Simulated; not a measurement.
## Notes on Na3SbSe4

```
Sb Se Na
1.0
    -3.79263    3.79263    3.79263
     3.79263   -3.79263    3.79263
     3.79263    3.79263   -3.79263
Sb Se Na
1 4 3
Direct
  0.00000 0.00000 0.00000
  0.38040 0.38040 0.38040
  0.61960 0.00000 0.00000
  0.00000 0.00000 0.61960
  0.00000 0.61960 0.00000
  0.00000 0.50000 0.50000
  0.50000 0.00000 0.50000
  0.50000 0.50000 0.00000
```

Single point with PBE, no spin polarisation. Cutoff 420 eV, PAW datasets, 5×5×5 Γ-centred k mesh, fermi-dirac filling (width 0.1 eV).

(1) Where is the largest force?

(2) What is the formation energy?

(3) Describe some of the short contacts.

(4) Is there a gap, and of what kind?

(5) What is the character of the valence top and the conduction bottom?

Origin: a database entry at a rescaled volume. Caveats: no spin-orbit coupling, which can shift this gap by tenths of an eV; the mesh misses a band edge that the path finds.

Answers

(1) The largest is on Se2 (and as large on other atoms): 0.23 eV/Å, components (0.13, 0.13, 0.13). It makes 180° with the line to a nearest neighbour, Sb1 at 2.50 Å, pointing away from it.

(2) -0.73 eV an atom against the elements' usual phases (free molecules for gases, crystals otherwise, with no correction for O₂ or N₂), so it is bound against them; other compounds may still compete. Relaxing would lower it.

(3) Sb–Se at 2.50 Å: least valence density 0.57 e/Å³ and ELF 0.64 there. Na–Se at 3.11 Å: least valence density 0.07 e/Å³ and ELF 0.02 there, a closed-shell (ionic or weak) contact. These are pseudo-fields; inside the PAW spheres they differ from the all-electron ones.

(4) The gap is 1.12 eV, direct at the points sampled. A semilocal functional usually gives too small a gap.

(5) Within 0.7 eV of the edges, the states project mainly on Se p (97 %) below the gap and on Se p (67 %) and Sb s (23 %) above it.

Cost: the run behind this (8 atoms in its input) took 1.7 min (wall time) on one thread (processor not recorded). The program was a development build.
